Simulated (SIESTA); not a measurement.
Crystal: NiO2.

```
Ni O
1.0
     1.40213    0.80952    6.97429
    -1.40213    0.80952    6.97429
     0.00000   -1.61904    6.97429
Ni O
1 2
Cartesian
  0.0000 0.0000 0.0000
  0.0000 0.0000 7.9254
  0.0000 0.0000 12.9975
```

The cell comes from a database or a generator and needn't be the stable form of this composition.

* Program: SIESTA 5.4.2
* Task: single point
* Functional: PBE
* Potentials or basis: PseudoDojo 0.4 standard (PBE files)
* Basis: DZP (energy shift 0.002 Ry)
* Grid cutoff: 800 Ry
* Energy shift: 0.002 Ry
* k mesh: 11 × 11 × 11
* Occupations: fermi-dirac, width 0.05 eV
* Spin: collinear spin, ferromagnetic start
* Starting moments: [1.0, 0.0, 0.0] μB

On this cell: pressure 3.2 GPa; largest force 0.402 eV/Å; net moment 0.00 μB per cell; band gap on the k mesh 1.26 eV, indirect (least direct gap 1.52 eV).

The same run follows on a disturbed copy (atoms moved at random, drawn with an rms of 0.05 Å):

```
CELL_PARAMETERS angstrom
1.40213 0.80952 6.97429
-1.40213 0.80952 6.97429
0.00000 -1.61904 6.97429
ATOMIC_POSITIONS crystal
Ni 0.99275 0.01560 0.99913
O 0.39311 0.37454 0.36682
O 0.61628 0.61264 0.62992
```

Question: What does the disturbed cell give?

Answer: The energy moves by +41.9 meV/atom; pressure 3.2 GPa; largest force 2.724 eV/Å; net moment 0.00 μB per cell; band gap on the k mesh 1.11 eV, indirect (least direct gap 1.32 eV).

Forces on the atoms (eV/Å):
```
Ni   1.285  0.008 -2.401
O   -0.925 -0.376  1.542
O   -0.360  0.368  0.859
```

Stress tensor (GPa, compression positive):
```
 4.94  0.98 -1.51
 0.98  2.99 -2.41
-1.51 -2.41  1.57
```

Caveats: semicore shells carry a single zeta, which can move pressures by several GPa and volumes by a few percent; an odd mesh through Γ misses points on the zone boundary, where band edges often lie; the basis of atomic orbitals isn't converged, which shifts pressures, moduli and gaps.

Run times: of two timed runs behind this (PBE single point; inputs of 3 atoms), the shorter needed 6.7 min of wall time and the longer 7.6 min, on one thread of Arm Neoverse V1. Launch command: `siesta < NiO2.fdf > NiO2.out 2>&1`. The hosts were shared, so the times are rough.
